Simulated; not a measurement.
The system is LaTe.

```
La Te
1.0
     0.00000    3.21800    3.21800
     3.21800    0.00000    3.21800
     3.21800    3.21800    0.00000
La Te
1 1
Direct
  0.00000 0.00000 0.00000
  0.50000 0.50000 0.50000
```

Base run:

```yaml
Program: an electronic-structure code
Functional: LDA
Potentials_or_basis: built-in PAW
Cutoff: "420 eV (not typed: the program's choice for these potentials)"
k_mesh: 7 × 7 × 7
Occupations: fermi-dirac, width 0.05 eV
Spin: no spin polarisation
```

Its results: band gap on the k mesh none (metal or under the smearing width); pressure -2.5 GPa.

Task: After a change of settings the same cell gave: band gap on the k mesh none (metal or under the smearing width); pressure -1.2 GPa. Which change was it?
A. functional from LDA to PBEsol
B. k mesh from 7 × 7 × 7 to 5 × 5 × 5; spin from no spin polarisation to spin-orbit coupling, no magnetisation; potential files from those of the base run to others of the same set
C. functional from LDA to PBE
D. functional from LDA to PBE; occupations from fermi-dirac, width 0.05 eV to gaussian, width 0.011 eV

Result: A.

PBEsol binds less tightly than LDA, so the same cell stands under more pressure.

Caveats: spin-orbit coupling is left out, which moves the levels of the heavy elements; the PAW data sets come from PBE, with cores solved anew for the run's functional, which leaves a small shift of forces and pressure.

Wall times with 2 atoms in the input: PBE single point, 1.2 s; PBE band structure, 2.3 s; PBEsol band structure, 2.6 s; LDA band structure, 2.9 s; LDA band structure with spin-orbit coupling, 24 s. They ran on 2 threads of Arm Neoverse V1 or Intel Xeon 6975P-C (Granite Rapids). Each time covers all that its run computed. The hosts were shared with other jobs. The program was a development build.
